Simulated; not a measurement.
# ¹¹⁹Sn Mössbauer parameters in SnBr₄

Cell: a Materials Project structure (computed, not necessarily an observed phase), atoms as given.

Space group P2_1/c (No. 14); a = 10.5907, b = 7.1345, c = 10.7219 Å, β = 102.36°.

| site | Wyckoff | site symmetry | x | y | z |
| --- | --- | --- | --- | --- | --- |
| Sn | 4e | 1 | 0.7520 | 0.9226 | 0.1333 |
| Br5 | 4e | 1 | 0.8090 | 0.0857 | 0.9514 |
| Br9 | 4e | 1 | 0.9385 | 0.5746 | 0.8146 |
| Br13 | 4e | 1 | 0.6886 | 0.9019 | 0.5738 |
| Br17 | 4e | 1 | 0.5696 | 0.4149 | 0.6944 |

One atom of each set is listed.

All values are calculated (DFT, PBE, plane waves and PAW, scalar-relativistic, 420 eV cutoff, Γ-centred 3×4×3 k-points, Fermi–Dirac smearing 0.02 eV), not measured.

Isomer shifts (against SnO₂) follow from the electron density at the nucleus, δ = α(ρ − ρ₀), with α = 0.099 mm s⁻¹ a₀³ and ρ₀ = 183191.44 a₀⁻³ from a line fitted to 8 measured compounds at this level of theory (rms miss 0.12 mm/s). ΔE_Q = ½eQV_zz(1 + η²/3)^½ with Q = -0.132 b for the 23.9 keV state.

(1) Where do the absorption lines lie?

Answers

(1) Sn (4 atoms a cell): δ = 1.20, |ΔE_Q| = 0.04 mm/s, a doublet too narrow to resolve, seen as one line at 1.20 mm/s.

The largest force is 0.3 eV/Å, so the atoms aren't at the calculated equilibrium and relaxing them would move these values. Without spin–orbit coupling (the program notes it for Sn) the gradients can shift by some per cent, and by up to a factor of two, as the program warns.

The run behind this (20 atoms in its input) took 97 s (wall time) on one thread of Intel Xeon Platinum 8488C (Sapphire Rapids). Launch command: `dft run input.yaml --threads 1 --pin off --max-ram 2560MiB --backend cpu --events-out ev --progress --plain --runs-dir out`. The host was shared with other jobs. The program was a development build.
